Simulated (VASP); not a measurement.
# BeH2O2 (Behoite (deuterated)) (P2_12_12_1) in VASP: further runs, part 2 of 2

VASP 6.6.1.

### 3 Electric field gradients, r2SCAN

POSCAR

```
BeH2O2
1.0
    4.5356000000      0.0000000000      0.0000000000
    0.0000000000      4.6317000000      0.0000000000
    0.0000000000      0.0000000000      7.0379000000
Be H O
4 8 8
Direct
    0.0426908797      0.6922762003      0.6260397394
    0.4573091203      0.3077237997      0.1260397394
    0.5426908797      0.8077237997      0.3739602606
    0.9573091203      0.1922762003      0.8739602606
    0.2762491433      0.0894421798      0.5787313030
    0.2237508567      0.9105578202      0.0787313030
    0.7762491433      0.4105578202      0.4212686970
    0.7237508567      0.5894421798      0.9212686970
    0.3526449785      0.4107565461      0.7847727938
    0.1473550215      0.5892434539      0.2847727938
    0.8526449785      0.0892434539      0.2152272062
    0.6473550215      0.9107565461      0.7152272062
    0.1713158476      0.1145781755      0.0565992546
    0.3286841524      0.8854218245      0.5565992546
    0.6713158476      0.3854218245      0.9434007454
    0.8286841524      0.6145781755      0.4434007454
    0.1557014283      0.3938287735      0.7257349609
    0.3442985717      0.6061712265      0.2257349609
    0.6557014283      0.1061712265      0.2742650391
    0.8442985717      0.8938287735      0.7742650391
```

INCAR.step1

```
SYSTEM = BeH2O2
PREC = Accurate
ENCUT = 520
ISMEAR = -1
SIGMA = 0.02
LREAL = Auto
LASPH = .True.
NELM = 80
NBANDS = 48
GGA = PE
ALGO = Normal
EDIFF = 1E-4
LWAVE = .True.
LCHARG = .False.
```

INCAR.step2

```
SYSTEM = BeH2O2
PREC = Accurate
ENCUT = 520
EDIFF = 1E-8
ISMEAR = -1
SIGMA = 0.02
LREAL = Auto
LASPH = .True.
NELM = 80
ALGO = Normal
ISIF = 2
LWAVE = .False.
LCHARG = .False.
METAGGA = R2SCAN
LMIXTAU = .True.
LEFG = .True.
NBANDS = 48
ISTART = 1
```

KPOINTS

```
Automatic mesh
0
Gamma
  5 5 3
  0 0 0
```

Potentials or basis: VASP PAW PBE potentials, release 64 (Be, H, O).

Launch:

```sh
> cat potpaw_PBE.64/Be/POTCAR potpaw_PBE.64/H/POTCAR potpaw_PBE.64/O/POTCAR > POTCAR
> cp INCAR.step1 INCAR
> mpirun -np 1 vasp_std > vasp.out
> cp INCAR.step2 INCAR
> mpirun -np 1 vasp_std > vasp.out
```

OUTCAR:

```text
SYSTEM = BeH2O2
   PREC = Accurate
   ENCUT = 520
   EDIFF = 1E-8
   ISMEAR = -1
   LREAL = Auto
   LASPH = .True.
   NELM = 80
   ISIF = 2
   METAGGA = R2SCAN
   ISTART = 1

 ion  position               nearest neighbor table
   1  0.043  0.692  0.626-  17 1.63  14 1.65  16 1.65  20 1.66
   2  0.457  0.308  0.126-  18 1.63  13 1.65  15 1.65  19 1.66
   3  0.543  0.808  0.374-  19 1.63  16 1.65  14 1.65  18 1.66
   4  0.957  0.192  0.874-  20 1.63  15 1.65  13 1.65  17 1.66
   5  0.276  0.089  0.579-  14 0.99
   6  0.224  0.911  0.079-  13 0.99
   7  0.776  0.411  0.421-  16 0.99
   8  0.724  0.589  0.921-  15 0.99
   9  0.353  0.411  0.785-  17 0.99
  10  0.147  0.589  0.285-  18 0.99
  11  0.853  0.089  0.215-  19 0.99
  12  0.647  0.911  0.715-  20 0.99
  13  0.171  0.115  0.057-   6 0.99   2 1.65   4 1.65
  14  0.329  0.885  0.557-   5 0.99   1 1.65   3 1.65
  15  0.671  0.385  0.943-   8 0.99   4 1.65   2 1.65
  16  0.829  0.615  0.443-   7 0.99   3 1.65   1 1.65
  17  0.156  0.394  0.726-   9 0.99   1 1.63   4 1.66
  18  0.344  0.606  0.226-  10 0.99   2 1.63   3 1.66
  19  0.656  0.106  0.274-  11 0.99   3 1.63   2 1.66
  20  0.844  0.894  0.774-  12 0.99   4 1.63   1 1.66

  LATTYP: Found a simple orthorhombic cell.
 ALAT       =     4.5356000000
 B/A-ratio  =     1.0211879354
 C/A-ratio  =     1.5517020901

  Lattice vectors:

 A1 = (   4.5356000000,   0.0000000000,   0.0000000000)
 A2 = (   0.0000000000,   4.6317000000,   0.0000000000)
 A3 = (   0.0000000000,   0.0000000000,   7.0379000000)

Analysis of symmetry for initial positions (statically):
=====================================================================
 Subroutine PRICEL returns:
 Original cell was already a primitive cell.

 Routine SETGRP: Setting up the symmetry group for a
 simple orthorhombic supercell.

 Subroutine GETGRP returns: Found  4 space group operations
 (whereof  1 operations were pure point group operations)
 out of a pool of  8 trial point group operations.

The static configuration has the point symmetry C_1 .
 The point group associated with its full space group is D_2 .

Analysis of symmetry for dynamics (positions and initial velocities):
=====================================================================
 Subroutine PRICEL returns:
 Original cell was already a primitive cell.

 Routine SETGRP: Setting up the symmetry group for a
 simple orthorhombic supercell.

 Subroutine GETGRP returns: Found  4 space group operations
 (whereof  1 operations were pure point group operations)
 out of a pool of  8 trial point group operations.

The dynamic configuration has the point symmetry C_1 .
 The point group associated with its full space group is D_2 .

 Subroutine INISYM returns: Found  4 space group operations
 (whereof  1 operations are pure point group operations),
 and found     1 'primitive' translations

----------------------------------------------------------------------------------------
[... 153 lines left out ...]
 non-spin polarized calculation
  energy-cutoff  :      520.00
  volume of cell :      147.85
 maximum number of plane-waves:      3997
 NGX is ok and might be reduce to    36
   NGX = 17   NGY = 17   NGZ = 27

 number of electron      63.9999991 magnetization

 Free energy of the ion-electron system (eV)
  ---------------------------------------------------
  ext. energy  EPLUGINS =         0.00000000
  ---------------------------------------------------
  free energy    TOTEN  =      -129.37813820 eV

  energy without entropy =     -129.37813820  energy(sigma->0) =     -129.37813820

 E-fermi :  -0.4111     XC(G=0):  -9.7660

 val. band max:       -0.8592156488   @ k =   0.0000   0.0000   0.0000
 cond. band min:       5.3514097389   @ k =   0.0000   0.0000   0.0000
 fundamental gap:      6.2106253877
 Fermi energy:        -0.4110863814

 k-point     1 :       0.0000    0.0000    0.0000
  band No.  band energies     occupation
      1     -20.4564      2.00000
      2     -19.7669      2.00000
      3     -19.5317      2.00000
      4     -19.1423      2.00000
      5     -19.1047      2.00000
      6     -19.0851      2.00000
[... 835 lines left out ...]
     43      12.3788      0.00000
     44      12.5726      0.00000
 [bands above 44 left out]

------------------------ aborting loop because EDIFF is reached ----------------------------------------

  FORCE on cell =-STRESS in cart. coord.  units (eV):
  Direction    XX          YY          ZZ          XY          YZ          ZX
  --------------------------------------------------------------------------------------
  -------------------------------------------------------------------------------------
  Total       -3.4013467     -2.4605964     -2.6754537      0.0000000      0.0000000      0.0000000
  in kB      -36.8589726    -26.6644551    -28.9927731      0.0000000      0.0000000      0.0000000
  external PRESSURE =     -30.8387336 kB  Pullay stress =       0.0000000 kB

 VOLUME and BASIS-vectors are now :
 -----------------------------------------------------------------------------
  energy-cutoff  :      520.00
  volume of cell :      147.85
      direct lattice vectors                 reciprocal lattice vectors
     4.535600000  0.000000000  0.000000000     0.220477996  0.000000000  0.000000000
     0.000000000  4.631700000  0.000000000     0.000000000  0.215903448  0.000000000
     0.000000000  0.000000000  7.037900000     0.000000000  0.000000000  0.142087839

 POSITION                                       TOTAL-FORCE (eV/Angst)
 -----------------------------------------------------------------------------------
      0.19363      3.20642      4.40601         0.011830     -0.021866      0.002116
      2.07417      1.42528      0.88706        -0.011830      0.021866      0.002116
      2.46143      3.74113      2.63189         0.011830      0.021866     -0.002116
      4.34197      0.89057      6.15084        -0.011830     -0.021866     -0.002116
      1.25296      0.41427      4.07305         0.079329     -0.273490     -0.041900
      1.01484      4.21743      0.55410        -0.079329      0.273490     -0.041900
[... 12 lines left out ...]
      2.97400      0.49175      1.93025         0.195919     -0.090949     -0.163733
      3.82940      4.13995      5.44920        -0.195919      0.090949     -0.163733
 -----------------------------------------------------------------------------------
    total drift:                               -0.000000      0.000000      0.000000

  FREE ENERGIE OF THE ION-ELECTRON SYSTEM (eV)
  ---------------------------------------------------
  free  energy   TOTEN  =      -129.3781382013 eV

  energy  without entropy=     -129.3781382013  energy(sigma->0) =     -129.37813820

 Electric field gradients (V/A^2)
---------------------------------------------------------------------
 ion       V_xx      V_yy      V_zz      V_xy      V_xz      V_yz
---------------------------------------------------------------------
   1      -0.082    -0.630     0.712     0.116    -0.384     0.481
   2      -0.082    -0.630     0.712     0.116     0.384    -0.481
   3      -0.082    -0.630     0.712    -0.116     0.384     0.481
   4      -0.082    -0.630     0.712    -0.116    -0.384    -0.481
   5     -13.726    30.075   -16.348   -10.672    -2.224     6.341
   6     -13.726    30.075   -16.348   -10.672     2.224    -6.341
[... 12 lines left out ...]
  19      77.977   -44.413   -33.564   -15.881   -55.185   -16.098
  20      77.977   -44.413   -33.564   -15.881    55.185    16.098
---------------------------------------------------------------------

 Electric field gradients after diagonalization (V/A^2)
 (convention: |V_zz| > |V_xx| > |V_yy|)
----------------------------------------------------------------------
 ion       V_xx      V_yy      V_zz     asymmetry (V_yy - V_xx)/ V_zz
----------------------------------------------------------------------
   1      -0.858    -0.115     0.973       0.763
   2      -0.858    -0.115     0.973       0.763
   3      -0.858    -0.115     0.973       0.763
   4      -0.858    -0.115     0.973       0.763
   5     -17.622   -15.811    33.433       0.054
   6     -17.622   -15.811    33.433       0.054
[... 12 lines left out ...]
  19     -72.237   -28.942   101.179       0.428
  20     -72.237   -28.942   101.179       0.428
----------------------------------------------------------------------

           NMR quadrupolar parameters

 Cq : quadrupolar parameter    Cq=e*Q*V_zz/h
 eta: asymmetry parameters     (V_yy - V_xx)/ V_zz
 Q  : nuclear electric quadrupole moment in mb (millibarn)
----------------------------------------------------------------------
 ion       Cq(MHz)       eta       Q (mb)
----------------------------------------------------------------------
   1       0.002       0.763       1.000
   2       0.002       0.763       1.000
   3       0.002       0.763       1.000
   4       0.002       0.763       1.000
   5       0.081       0.054       1.000
   6       0.081       0.054       1.000
[... 12 lines left out ...]
  19       0.245       0.428       1.000
  20       0.245       0.428       1.000
----------------------------------------------------------------------
```

Wall time 4.1 min (1 thread of Intel Xeon 6975P-C (Granite Rapids), shared host); peak memory 0.32 GiB.

What came out:

```
Free energy            : -129.3781 eV
Pressure               : -3.1 GPa
Largest force          : 0.288 eV/Å
Band gap on the k mesh : 6.21 eV, direct
```

Forces in eV/Å, atoms in the order of the input:
```
Be   0.012 -0.022  0.002
Be  -0.012  0.022  0.002
Be   0.012  0.022 -0.002
Be  -0.012 -0.022 -0.002
H    0.079 -0.273 -0.042
H   -0.079  0.273 -0.042
H    0.079  0.273  0.042
H   -0.079 -0.273  0.042
H   -0.248 -0.032 -0.138
H    0.248  0.032 -0.138
H   -0.248  0.032  0.138
H    0.248 -0.032  0.138
O    0.117 -0.233 -0.015
O   -0.117  0.233 -0.015
O    0.117  0.233  0.015
O   -0.117 -0.233  0.015
O    0.196  0.091  0.164
O   -0.196 -0.091  0.164
O    0.196 -0.091 -0.164
O   -0.196  0.091 -0.164
```

Stress tensor (GPa, compression positive):
```
-3.69  0.00  0.00
 0.00 -2.67  0.00
 0.00  0.00 -2.90
```

Electric field gradients, principal values (V/Å²):
| atom | Vxx | Vyy | Vzz |
| --- | --- | --- | --- |
| 1 Be | -0.115 | -0.858 | 0.973 |
| 2 Be | -0.115 | -0.858 | 0.973 |
| 3 Be | -0.115 | -0.858 | 0.973 |
| 4 Be | -0.115 | -0.858 | 0.973 |
| 5 H | -15.811 | -17.622 | 33.433 |
| 6 H | -15.811 | -17.622 | 33.433 |
| 7 H | -15.811 | -17.622 | 33.433 |
| 8 H | -15.811 | -17.622 | 33.433 |
| 9 H | -15.634 | -17.218 | 32.852 |
| 10 H | -15.634 | -17.218 | 32.852 |
| 11 H | -15.634 | -17.218 | 32.852 |
| 12 H | -15.634 | -17.218 | 32.852 |
| 13 O | -27.747 | -74.020 | 101.767 |
| 14 O | -27.747 | -74.020 | 101.767 |
| 15 O | -27.747 | -74.020 | 101.767 |
| 16 O | -27.747 | -74.020 | 101.767 |
| 17 O | -28.942 | -72.237 | 101.179 |
| 18 O | -28.942 | -72.237 | 101.179 |
| 19 O | -28.942 | -72.237 | 101.179 |
| 20 O | -28.942 | -72.237 | 101.179 |

Caveat: the PAW data sets were made with another functional, which shifts forces and pressure a little; an odd mesh through Γ misses points on the zone boundary, where band edges often lie.
